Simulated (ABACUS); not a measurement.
# YbSi2 (P6/mmm) in ABACUS: notebook

The runs below take YbSi2 through equation of state, with PBE.

All numbers are computed with ABACUS 3.10.1; they aren't measurements. Logs are shortened: lines on timing, memory, paths and dates and some standing lists are left out, and cuts for length are marked.

## 1. Starting point

Symmetry: P6/mmm, No. 191, hexagonal system. Conventional cell: a = 3.771 Å, b = 3.771 Å, c = 4.098 Å, α = 90.00°, β = 90.00°, γ = 120.00°. Around Yb (site symmetry 6/mmm) lie 12 Si at 2.99 Å. Si (site symmetry -6m2) is surrounded by 3 Si at 2.18 Å.

## 2. Equation of state, PBE, collinear spin, ferromagnetic start, 15.81 Å³/atom (volume scaled by 0.94)

INPUT reads:

```
INPUT_PARAMETERS
suffix              YbSi2
calculation         scf
basis_type          pw
pseudo_dir          ./
symmetry            1
dft_functional      pbe
ecutwfc             50
pseudo_rcut         10
nspin               2
nbands              14
ks_solver           dav
smearing_method     fd
smearing_sigma      0.00367493
scf_thr             1e-08
scf_nmax            100
mixing_type         broyden
mixing_beta         0.4
cal_force           1
cal_stress          1
kpar                4
```

STRU reads:

```
ATOMIC_SPECIES
Yb 173.0540 Yb.upf
Si 28.0850 Si.upf

LATTICE_CONSTANT
1.8897261246

LATTICE_VECTORS
3.6940192160 0.0000000000 0.0000000000
-1.8470096080 3.1991144831 0.0000000000
0.0000000000 0.0000000000 4.0143438735

ATOMIC_POSITIONS
Direct

Yb
0.0
1
0.0000000000 0.0000000000 0.0000000000 1 1 1 mag 0

Si
0.0
2
0.6666666667 0.3333333333 0.5000000000 1 1 1 mag 0
0.3333333333 0.6666666667 0.5000000000 1 1 1 mag 0
```

KPT reads:

```
K_POINTS
0
Gamma
8 8 7 0 0 0
```

Potentials or basis: PseudoDojo NC SR 0.4.1 PBE standard, lanthanides 3+ (f in core), plane waves.

Launch:

```sh
$ OMP_NUM_THREADS=1 mpirun -np 4 abacus > log
```

running log:

```text
ABACUS v3.10.1

               Atomic-orbital Based Ab-initio Computation at UStc

 ------------------------------------------------------------------------------------

 READING GENERAL INFORMATION
                           global_out_dir = OUT.YbSi2/
                           global_in_card = INPUT
                               pseudo_dir = ./
                              orbital_dir =
                                    DSIZE = 4
                                    GSIZE = 1

 READING UNITCELL INFORMATION
                                    ntype = 2
                  lattice constant (Bohr) = 1.88973
              lattice constant (Angstrom) = 1

 READING ATOM TYPE 1
                               atom label = Yb
                      L=0, number of zeta = 1
                      L=1, number of zeta = 1
                      L=2, number of zeta = 1
             number of atom for this type = 1
               magnetization of element 1 = 0

 READING ATOM TYPE 2
                               atom label = Si
                      L=0, number of zeta = 1
                      L=1, number of zeta = 1
                      L=2, number of zeta = 1
             number of atom for this type = 2
               magnetization of element 2 = 0
          Autoset magnetism for this atom = 1
          Autoset magnetism for this atom = 1
          Autoset magnetism for this atom = 1

                        TOTAL ATOM NUMBER = 3
DIRECT COORDINATES
    atom                   x                   y                   z     mag                  vx                  vy                  vz
taud_Yb1            0.0000000000        0.0000000000        0.0000000000  1.0000        0.0000000000        0.0000000000        0.0000000000
taud_Si1            0.6666666667        0.3333333333        0.5000000000  1.0000        0.0000000000        0.0000000000        0.0000000000
taud_Si2            0.3333333333        0.6666666667        0.5000000000  1.0000        0.0000000000        0.0000000000        0.0000000000

                          Volume (Bohr^3) = 320.14
                             Volume (A^3) = 47.4398

 Lattice vectors: (Cartesian coordinate: in unit of a_0)
             +3.69402                  +0                  +0
             -1.84701            +3.19911                  +0
                   +0                  +0            +4.01434
 Reciprocal vectors: (Cartesian coordinate: in unit of 2 pi/a_0)
            +0.270708           +0.156293                  -0
                   -0           +0.312587                  -0
                   +0                  -0           +0.249107
 The esolver type has been set to : ksdft_pw

                PAO radial cut off (Bohr) = 10

 Read in pseudopotential file is Yb.upf
                     pseudopotential type = NC
[... 233 lines left out ...]
 -------------------------------------------
                                 init_chg = atomic

 PW ALGORITHM --------------- ION=   1  ELEC=   1--------------------------------
 Notice: Threshold on eigenvalues was too large.
 hsover_error=0.19 > DRHO=0.103882
 Origin diag ethr = 0.01
 New diag ethr = 0.000546745
          total magnetism (Bohr mag/cell) = 0.661738
       absolute magnetism (Bohr mag/cell) = 0.662033
                        nelec for spin up = 9.83087
                      nelec for spin down = 9.16913

 Density error is 0.10432402488
                          Error Threshold = 0.000546745098248
----------------------------------------------------------
     Energy           Rydberg                 eV
----------------------------------------------------------
 E_KohnSham     -110.1002280394      -1497.9904524353
 E_Harris       -110.9480887782      -1509.5261895934
 E_Fermi        0.9785850681         13.3143329037
----------------------------------------------------------
[... 119 lines left out ...]
 Density error is 4.13710080251e-09
                          Error Threshold = 4.33806211117e-10
----------------------------------------------------------
     Energy           Rydberg                 eV
----------------------------------------------------------
 E_KohnSham     -110.1254192954      -1498.3331970563
 E_KS(sigma->0) -110.1249152200      -1498.3263387595
 E_Harris       -110.1253574010      -1498.3323549398
 E_band         -5.2322281790        -71.1881164707
 E_one_elec     -9.6559619892        -131.3761027246
 E_Hartree      13.6830054806        186.1668403011
 E_xc           -30.3033043767       -412.2976077521
 E_Ewald        -83.8481502593       -1140.8126102872
 E_entropy(-TS) -0.0010081507        -0.0137165935
 E_descf        0.0000000000         0.0000000000
 E_exx          0.0000000000         0.0000000000
 E_Fermi        0.9921192960         13.4984755214
----------------------------------------------------------

 charge density convergence is achieved
 final etot is -1498.3331971 eV
 EFERMI = 13.498475521 eV

 STATE ENERGY(eV) AND OCCUPATIONS    NSPIN == 2
SPIN UP :
 1/10 kpoint (Cartesian) = 0.0000 0.0000 0.0000 (1907 pws)
       1       -40.6870     0.00223214
       2       -12.6096     0.00223214
       3       -12.4284     0.00223214
       4       -12.4284     0.00223214
       5      -0.405829     0.00223214
       6        9.89967     0.00223214
       7        9.89967     0.00223214
       8        9.92580     0.00223214
       9        10.9282     0.00223214
      10        14.2840    3.35797e-10
      11        14.6386    2.78827e-13
      12        14.6386    2.78827e-13
      13        16.4482    5.34226e-29
      14        16.4482    5.34226e-29
[... 66 lines left out ...]
       1       -40.6828      0.0133929
       2       -12.5906      0.0133929
       3       -12.5382      0.0133929
       4       -12.4588      0.0133929
       5       0.314729      0.0133929
       6        7.56134      0.0133929
       7        9.08443      0.0133929
       8        9.82383      0.0133929
       9        11.5598      0.0133929
      10        14.1366    3.84183e-08
      11        14.2796    2.19965e-09
      12        14.9098    7.38448e-15
      13        16.4805    1.68002e-28
      14        17.7056    3.84259e-39

[... levels at 14 further k points ...]

------------------------------------------------------------------------------------------
 TOTAL-FORCE (eV/Angstrom)
------------------------------------------------------------------------------------------
                       Yb1         0.0000000000         0.0000000000         0.0000000000
                       Si1         0.0000000000         0.0000000000         0.0000000000
                       Si2         0.0000000000         0.0000000000         0.0000000000
------------------------------------------------------------------------------------------

----------------------------------------------------------------
 TOTAL-STRESS (KBAR)
----------------------------------------------------------------
       351.3776305021         0.0000000000        -0.0000000000
         0.0000000000       351.3776305074        -0.0000000000
         0.0000000000         0.0000000000        44.6929451203
----------------------------------------------------------------
 TOTAL-PRESSURE: 249.149402 KBAR

 --------------------------------------------
 !FINAL_ETOT_IS -1498.3331970562737752 eV
 --------------------------------------------
```

stdout:

```text
ABACUS v3.10.1

               Atomic-orbital Based Ab-initio Computation at UStc

 UNIFORM GRID DIM        : 32 * 32 * 36
 UNIFORM GRID DIM(BIG)   : 32 * 32 * 36
 ---------------------------------------------------------
[... 27 lines left out ...]
----------------------------------------------------------------
 TOTAL-STRESS (KBAR)
----------------------------------------------------------------
       351.3776305021         0.0000000000        -0.0000000000
         0.0000000000       351.3776305074        -0.0000000000
         0.0000000000         0.0000000000        44.6929451203
----------------------------------------------------------------
 TOTAL-PRESSURE: 249.149402 KBAR
```

Wall time 6.8 s (4 MPI ranks of AMD EPYC 7B13 (Zen 3), shared host); peak memory 0.36 GiB.

Results:

```
Free energy            : -1498.3332 eV
Band gap on the k mesh : none (metal or under the smearing width)
Net moment             : 0.00 μB per cell
Absolute moment        : 0.00 μB per cell
```

Caveat: the local potential of these files has a noisy tail that shifts the pressure, which isn't listed; all typed moments are zero, and the program then starts from 1 μB on every atom; there are fewer bands than atomic start orbitals, so a level may be missed at k points of high symmetry; the noisy tail tilts energy against volume too; spin-orbit coupling is left out, which moves the levels of the heavy elements; the 4f electrons are frozen in the core as for a trivalent ion, so they carry no moment and show no levels, and Eu and Yb are often divalent.

## 3. Equation of state, PBE, collinear spin, ferromagnetic start, 16.15 Å³/atom (volume scaled by 0.96)

INPUT is that of step 2.

Edit STRU of step 2 so:

```diff
@@ -8,5 +8,5 @@
 LATTICE_VECTORS
-3.6940192160 0.0000000000 0.0000000000
--1.8470096080 3.1991144831 0.0000000000
-0.0000000000 0.0000000000 4.0143438735
+3.7200342929 0.0000000000 0.0000000000
+-1.8600171465 3.2216442006 0.0000000000
+0.0000000000 0.0000000000 4.0426148322
```

KPT is that of step 2.

Potentials or basis: PseudoDojo NC SR 0.4.1 PBE standard, lanthanides 3+ (f in core), plane waves.

Launch:

```sh
$ OMP_NUM_THREADS=1 mpirun -np 4 abacus > log
```

It took 6.8 s on 4 MPI ranks of AMD EPYC 7B13 (Zen 3), shared host; peak memory 0.36 GiB.

Results (log left out):

```
Free energy            : -1498.4791 eV
Band gap on the k mesh : none (metal or under the smearing width)
Net moment             : 0.00 μB per cell
Absolute moment        : 0.00 μB per cell
```

Caveat: the local potential of these files has a noisy tail that shifts the pressure, which isn't listed; all typed moments are zero, and the program then starts from 1 μB on every atom; there are fewer bands than atomic start orbitals, so a level may be missed at k points of high symmetry; the noisy tail tilts energy against volume too; spin-orbit coupling is left out, which moves the levels of the heavy elements; the 4f electrons are frozen in the core as for a trivalent ion, so they carry no moment and show no levels, and Eu and Yb are often divalent.

## 4. Equation of state, PBE, collinear spin, ferromagnetic start, 16.49 Å³/atom (volume scaled by 0.98)

INPUT is that of step 3.

Edit STRU of step 3 so:

```diff
@@ -8,5 +8,5 @@
 LATTICE_VECTORS
-3.7200342929 0.0000000000 0.0000000000
--1.8600171465 3.2216442006 0.0000000000
-0.0000000000 0.0000000000 4.0426148322
+3.7456905126 0.0000000000 0.0000000000
+-1.8728452563 3.2438631386 0.0000000000
+0.0000000000 0.0000000000 4.0704958156
```

KPT is that of step 3.

Launch:

```sh
$ OMP_NUM_THREADS=1 mpirun -np 4 abacus > log
```

It took 7 s on 4 MPI ranks of AMD EPYC 7B13 (Zen 3), shared host; peak memory 0.36 GiB.

Results (log left out):

| Item | Value |
| --- | --- |
| Free energy | -1498.6011 eV |
| Band gap on the k mesh | none (metal or under the smearing width) |
| Net moment | 0.00 μB per cell |
| Absolute moment | 0.00 μB per cell |

Caveat: the local potential of these files has a noisy tail that shifts the pressure, which isn't listed; all typed moments are zero, and the program then starts from 1 μB on every atom; there are fewer bands than atomic start orbitals, so a level may be missed at k points of high symmetry; the noisy tail tilts energy against volume too; spin-orbit coupling is left out, which moves the levels of the heavy elements; the 4f electrons are frozen in the core as for a trivalent ion, so they carry no moment and show no levels, and Eu and Yb are often divalent.

## 5. Equation of state, PBE, collinear spin, ferromagnetic start, 16.82 Å³/atom

INPUT is that of step 4.

Edit STRU of step 4 so:

```diff
@@ -8,5 +8,5 @@
 LATTICE_VECTORS
-3.7456905126 0.0000000000 0.0000000000
--1.8728452563 3.2438631386 0.0000000000
-0.0000000000 0.0000000000 4.0704958156
+3.7710000000 0.0000000000 0.0000000000
+-1.8855000000 3.2657817977 0.0000000000
+0.0000000000 0.0000000000 4.0980000000
```

KPT is that of step 4.

Launch:

```sh
$ OMP_NUM_THREADS=1 mpirun -np 4 abacus > log
```

It took 12 s on 4 MPI ranks of AMD EPYC 7B13 (Zen 3), shared host; peak memory 0.36 GiB.

It converged, with:

| Property | Result |
| --- | --- |
| Free energy | -1498.7014 eV |
| Band gap on the k mesh | none (metal or under the smearing width) |
| Net moment | 0.00 μB per cell |
| Absolute moment | 0.00 μB per cell |

Caveat: the local potential of these files has a noisy tail that shifts the pressure, which isn't listed; all typed moments are zero, and the program then starts from 1 μB on every atom; there are fewer bands than atomic start orbitals, so a level may be missed at k points of high symmetry; the noisy tail tilts energy against volume too; spin-orbit coupling is left out, which moves the levels of the heavy elements; the 4f electrons are frozen in the core as for a trivalent ion, so they carry no moment and show no levels, and Eu and Yb are often divalent.

## 6. Equation of state, PBE, collinear spin, ferromagnetic start, 17.16 Å³/atom (volume scaled by 1.02)

INPUT is that of step 5.

Edit STRU of step 5 so:

```diff
@@ -8,5 +8,5 @@
 LATTICE_VECTORS
-3.7710000000 0.0000000000 0.0000000000
--1.8855000000 3.2657817977 0.0000000000
-0.0000000000 0.0000000000 4.0980000000
+3.7959742378 0.0000000000 0.0000000000
+-1.8979871189 3.2874101220 0.0000000000
+0.0000000000 0.0000000000 4.1251398638
```

KPT is that of step 5.

Potentials or basis: PseudoDojo NC SR 0.4.1 PBE standard, lanthanides 3+ (f in core), plane waves.

Launch:

```sh
$ OMP_NUM_THREADS=1 mpirun -np 4 abacus > log
```

Run time: 13 s. Hardware: 4 MPI ranks of AMD EPYC 7B13 (Zen 3), shared host; peak memory 0.36 GiB.

Results (log left out):

- Free energy: -1498.7820 eV
- Band gap on the k mesh: none (metal or under the smearing width)
- Net moment: 0.00 μB per cell
- Absolute moment: 0.00 μB per cell

Caveat: the local potential of these files has a noisy tail that shifts the pressure, which isn't listed; all typed moments are zero, and the program then starts from 1 μB on every atom; there are fewer bands than atomic start orbitals, so a level may be missed at k points of high symmetry; the noisy tail tilts energy against volume too; spin-orbit coupling is left out, which moves the levels of the heavy elements; the 4f electrons are frozen in the core as for a trivalent ion, so they carry no moment and show no levels, and Eu and Yb are often divalent.

## 7. Equation of state, PBE, collinear spin, ferromagnetic start, 17.50 Å³/atom (volume scaled by 1.04)

INPUT is that of step 6.

Edit STRU of step 6 so:

```diff
@@ -8,5 +8,5 @@
 LATTICE_VECTORS
-3.7959742378 0.0000000000 0.0000000000
--1.8979871189 3.2874101220 0.0000000000
-0.0000000000 0.0000000000 4.1251398638
+3.8206241118 0.0000000000 0.0000000000
+-1.9103120559 3.3087575392 0.0000000000
+0.0000000000 0.0000000000 4.1519272369
```

KPT is that of step 6.

Launch:

```sh
$ OMP_NUM_THREADS=1 mpirun -np 4 abacus > log
```

Wall time 13 s (4 MPI ranks of AMD EPYC 7B13 (Zen 3), shared host); peak memory 0.36 GiB.

It converged, with:

* Free energy: -1498.8448 eV
* Band gap on the k mesh: none (metal or under the smearing width)
* Net moment: 0.00 μB per cell
* Absolute moment: 0.00 μB per cell

Caveat: the local potential of these files has a noisy tail that shifts the pressure, which isn't listed; all typed moments are zero, and the program then starts from 1 μB on every atom; there are fewer bands than atomic start orbitals, so a level may be missed at k points of high symmetry; the noisy tail tilts energy against volume too; spin-orbit coupling is left out, which moves the levels of the heavy elements; the 4f electrons are frozen in the core as for a trivalent ion, so they carry no moment and show no levels, and Eu and Yb are often divalent.

## 8. Equation of state, PBE, collinear spin, ferromagnetic start, 17.83 Å³/atom (volume scaled by 1.06)

INPUT is that of step 7.

Edit STRU of step 7 so:

```diff
@@ -8,5 +8,5 @@
 LATTICE_VECTORS
-3.8206241118 0.0000000000 0.0000000000
--1.9103120559 3.3087575392 0.0000000000
-0.0000000000 0.0000000000 4.1519272369
+3.8449599534 0.0000000000 0.0000000000
+-1.9224799767 3.3298329962 0.0000000000
+0.0000000000 0.0000000000 4.1783733463
```

KPT is that of step 7.

Launch:

```sh
$ OMP_NUM_THREADS=1 mpirun -np 4 abacus > log
```

It took 13 s on 4 MPI ranks of AMD EPYC 7B13 (Zen 3), shared host; peak memory 0.36 GiB.

It converged, with:

| Quantity | Value |
| --- | --- |
| Free energy | -1498.8914 eV |
| Band gap on the k mesh | none (metal or under the smearing width) |
| Net moment | 0.00 μB per cell |
| Absolute moment | 0.00 μB per cell |

Caveat: the local potential of these files has a noisy tail that shifts the pressure, which isn't listed; all typed moments are zero, and the program then starts from 1 μB on every atom; there are fewer bands than atomic start orbitals, so a level may be missed at k points of high symmetry; the noisy tail tilts energy against volume too; spin-orbit coupling is left out, which moves the levels of the heavy elements; the 4f electrons are frozen in the core as for a trivalent ion, so they carry no moment and show no levels, and Eu and Yb are often divalent.

## 9. Equation of state, PBE, collinear spin, ferromagnetic start

Potentials or basis: PseudoDojo NC SR 0.4.1 PBE standard, lanthanides 3+ (f in core), plane waves.

No new run: the results of the series are fitted here.

What came out:

* Equilibrium volume: outside the volumes run

Energy against volume, from the lowest point:
```tsv
volume (Å³/atom)	energy (meV/atom)
15.813	186.06
16.150	137.42
16.486	96.76
16.823	63.31
17.159	36.44
17.496	15.54
17.832	0.00
```

Caveat: the local potential of these files has a noisy tail that shifts the pressure, which isn't listed; all typed moments are zero, and the program then starts from 1 μB on every atom; the noisy tail tilts energy against volume too; spin-orbit coupling is left out, which moves the levels of the heavy elements; the 4f electrons are frozen in the core as for a trivalent ion, so they carry no moment and show no levels, and Eu and Yb are often divalent.
